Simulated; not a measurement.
A (110) slab of VO$_{2}$ (P4_2/mnm (No. 136)), 12 planes, outer planes O (top) and O (bottom), with 24 atoms (V8O16) in a surface cell of A = 18.399 Å², as cut from the bulk:

```yaml
crystal:
  lattice:
    - [2.83837, 0.00000, 0.00000]
    - [0.00000, 6.48211, 0.00000]
    - [0.00000, 0.00000, 27.31611]
  atoms:
    - { symbol: O, position: [0.00000, 0.00000, 0.27456] }
    - { symbol: V, position: [0.00000, 0.50000, 0.32202] }
    - { symbol: V, position: [0.50000, 0.00000, 0.32202] }
    - { symbol: O, position: [0.50000, 0.29999, 0.32202] }
    - { symbol: O, position: [0.50000, 0.70001, 0.32202] }
    - { symbol: O, position: [0.00000, 0.00000, 0.36949] }
    - { symbol: O, position: [0.00000, 0.50000, 0.39321] }
    - { symbol: V, position: [0.00000, 0.00000, 0.44067] }
    - { symbol: V, position: [0.50000, 0.50000, 0.44067] }
    - { symbol: O, position: [0.50000, 0.79999, 0.44067] }
    - { symbol: O, position: [0.50000, 0.20001, 0.44067] }
    - { symbol: O, position: [0.00000, 0.50000, 0.48814] }
    - { symbol: O, position: [0.00000, 0.00000, 0.51186] }
    - { symbol: V, position: [0.00000, 0.50000, 0.55933] }
    - { symbol: V, position: [0.50000, 0.00000, 0.55933] }
    - { symbol: O, position: [0.50000, 0.29999, 0.55933] }
    - { symbol: O, position: [0.50000, 0.70001, 0.55933] }
    - { symbol: O, position: [0.00000, 0.00000, 0.60679] }
    - { symbol: O, position: [0.00000, 0.50000, 0.63051] }
    - { symbol: V, position: [0.00000, 0.00000, 0.67798] }
    - { symbol: V, position: [0.50000, 0.50000, 0.67798] }
    - { symbol: O, position: [0.50000, 0.79999, 0.67798] }
    - { symbol: O, position: [0.50000, 0.20001, 0.67798] }
    - { symbol: O, position: [0.00000, 0.50000, 0.72544] }
```

Computed with an electronic-structure code, DFT PBE, scalar-relativistic, plane waves, PAW. Cutoff 420 eV; k points 12×6×1 on the computed 24-atom cell (Γ-centred); Gaussian smearing, width 0.10 eV; collinear spin. The cell repeats along c with a dipole correction in the vacuum.

Against the same 24 atoms in the bulk, the slab as cut lies 2.615 eV higher and the relaxed slab 0.395 eV higher.

(1) Work out the surface energy before and after relaxation.

(2) What is the ideal work of this cut, per area?

Moments started parallel, and an antiferromagnetic order may lie lower. Semilocal functionals without U can misjudge the magnetic state of such a slab.

## Answers

(1) The slab has two faces, so γ = (E_slab − N·E_bulk)/(2A), the mean of both. As cut: 2.615/(2 × 18.399) = 0.0711 eV/Å², and 1 eV/Å² = 16.02 J/m², so γ = 1.14 J/m². Relaxed: 0.395/(2 × 18.399) = 0.0107 eV/Å² = 0.17 J/m². Relaxation recovers 85 % of the cost of cutting.

(2) Griffith's ideal work is 2γ: 2.28 J/m² if the new faces stay rigid, 0.34 J/m² if they relax. Other cuts parallel to this plane can cost less. One thickness was run, 12 planes, so γ can still shift with it.

Wall-clock times, where recorded: PBE cell relaxation (6 atoms), 66 s; PBE single point (2 runs, 6 to 24 atoms), 30 s to 3.5 min each; PBE relaxation (24 atoms), 17 min. They ran on 4 threads of Intel Xeon Platinum 8488C (Sapphire Rapids). Launch command: `dft run input.yaml --threads 4 --pin off --max-ram 8192MiB --backend cpu --events-out ev --progress --plain --runs-dir out`. Each time covers all that its run computed. The hosts were shared, so the times are rough. The program was a development build.
